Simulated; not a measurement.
**V3Ge**

We look at V3Ge: a measured crystal structure (space group Pm-3n), with 8 atoms per cell. Source: COD entry 1539237, which need not be the ambient phase.

```xyz
8
Lattice="4.7850 0.0000 0.0000 0.0000 4.7850 0.0000 0.0000 0.0000 4.7850" Properties=species:S:1:pos:R:3 pbc="T T T"
V     1.1963    0.0000    2.3925
V     2.3925    3.5888    0.0000
V     3.5888    0.0000    2.3925
V     2.3925    1.1963    0.0000
V     0.0000    2.3925    3.5888
V     0.0000    2.3925    1.1963
Ge    0.0000    0.0000    0.0000
Ge    2.3925    2.3925    2.3925
```

Atoms are numbered from 1 in the order listed.

All numbers below come from DFT, PBE, PAW, plane waves, scalar-relativistic.

* Plane-wave cutoff: 420 eV
* k-point mesh: 5×5×5 (Γ-centred)
* Occupations: Gaussian smearing, 0.1 eV
* Valence electrons: 106

Only collinear orders within this cell were tried; the true ground state may need a larger cell. Sign patterns typed on V1 V2 V3 V4 V5 V6: ++++++, ++---+; other orders that fit weren't typed.

In a plain SCF nothing is tried after convergence.

**Question.** Which state comes out lowest among 5 converged runs with various starts and settings? Give the order, the site moments and the gap.

**Answer.** Weakly magnetic, site moments V1 0.02, V2 0.02, V3 0.02, V4 0.02, V5 0.02, V6 0.02 μB, total 0.18 μB per cell, no gap on the k-mesh.

Machine: 2 threads of x86-64 server CPU, with other jobs on the host.

**Question.** Estimate the wall time and peak memory of the run “opposed moments ++---+, plain SCF [V1 2.00, V2 2.00, V3 -2.00, V4 -2.00, V5 -2.00, V6 2.00 μB]” on this machine.

**Answer.** 73 s, 0.55 GiB (23 iterations, 19 k-points after symmetry).

Cost: of two timed runs behind this (inputs of 8 atoms), the shorter took 33 s of wall time and the longer 73 s, on 2 threads (processor not recorded). The program was a development build.
